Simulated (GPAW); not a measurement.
Here is a GPAW 26.7.0 calculation.

Contents of run.py:

```python
from ase.filters import FrechetCellFilter
from ase.io import read, write
from ase.optimize import BFGS
from gpaw import GPAW, PW

atoms = read('POSCAR')

calc = GPAW(mode=PW(800),
            xc='RPBE',
            kpts={'size': (10, 10, 9), 'gamma': True},
            occupations={'name': 'fermi-dirac', 'width': 0.05},
            nbands=19,
            convergence={'density': 1e-05, 'forces': 0.0001},
            maxiter=150,
            txt='gpaw.txt')
atoms.calc = calc
opt = BFGS(FrechetCellFilter(atoms), trajectory='relax.traj', logfile='-')
done = opt.run(fmax=0.02, steps=40)
calc.write('gs.gpw')
write('result.traj', atoms)
print('Converged:', done)
print('Cell:', atoms.cell.cellpar().round(4))
print('Volume:', round(atoms.get_volume(), 4))
print(atoms.get_scaled_positions().round(5))
```

POSCAR

```
WC
1.0
    2.9065000000      0.0000000000      0.0000000000
   -1.4532500000      2.5171028361      0.0000000000
    0.0000000000      0.0000000000      2.8366000000
W C
1 1
Direct
    0.0000000000      0.0000000000      0.0000000000
    0.6666666667      0.3333333333      0.5000000000
```

Potentials or basis: the program's PAW data sets (release 1.2.1) made for this functional, pw.

Command:

```sh
$ OMP_NUM_THREADS=1 python run.py
```

Predict the relaxed volume.

10.66 Å³/atom.

Predict the relaxed cell.

a = 2.935 Å, b = 2.935 Å, c = 2.858 Å, α = 90.00°, β = 90.00°, γ = 120.00°.

Estimate the space group after relaxing (to 0.05 Å).

P-6m2 (No. 187).

Predict the band gap on the k mesh.

none (metal or under the smearing width).

Stress tensor (GPa, compression positive):
```
-0.03  0.00  0.00
 0.00 -0.03  0.00
 0.00  0.00 -0.12
```

Caveat: the real-space grid changes only in steps as the cell moves. RPBE and its kin give volumes clearly too large for solids.

Time and hardware: the RPBE cell relaxation behind this (2 atoms in its input) took 79 s of wall time on one thread of Arm Neoverse V1. The host was shared, so the time is rough.
